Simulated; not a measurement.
Runs of the program on InAu3. The structure is hexagonal, space group P-6m2 (No. 187). The conventional cell has a = 3.161 Å, b = 3.161 Å, c = 9.058 Å, α = 90.00°, β = 90.00°, γ = 120.00°. Around Au (site symmetry 3m) lie 3 In at 2.90 Å and 9 Au at 2.92 to 3.16 Å. Au (site symmetry -6m2) has 12 Au at 2.92 to 3.16 Å as nearest neighbours. In (site symmetry -6m2) has 6 Au at 2.90 Å and 6 In at 3.16 Å as nearest neighbours. The cell comes from a database or a generator and needn't be the stable form of this composition.

```tsv
task	level	cutoff (eV)	basis error allowed	pressure (GPa)	largest force (eV/Å)
band structure	r2SCAN	224	0.002 eV/atom	-3.8	(a)
single point	PBEsol	242	0.001 eV/atom	-7.3	0.20
band structure	LDA	224	0.002 eV/atom	-10.8	0.22
band structure	PBEsol	224	0.002 eV/atom	-7.3	0.20
```

Alike in all rows: potentials or basis all-electron LAPW, scalar-relativistic; no spin polarisation; cell as given; k mesh 10 × 10 × 3; smearing fermi-dirac 0.05 eV.

**Question.** Estimate the missing entries.

**Answer.** (a) 0.12.

Not every run made on this cell is shown here.

Wall time of the runs with 4 atoms in the input: PBEsol single point, 2 min; LDA band structure, 2.4 min; PBEsol band structure, 2.6 min; r2SCAN band structure, 2.8 min. They ran on 2 threads of AMD EPYC (Zen 3). This isn't a like-for-like benchmark. The hosts were shared, and the program was a development build.
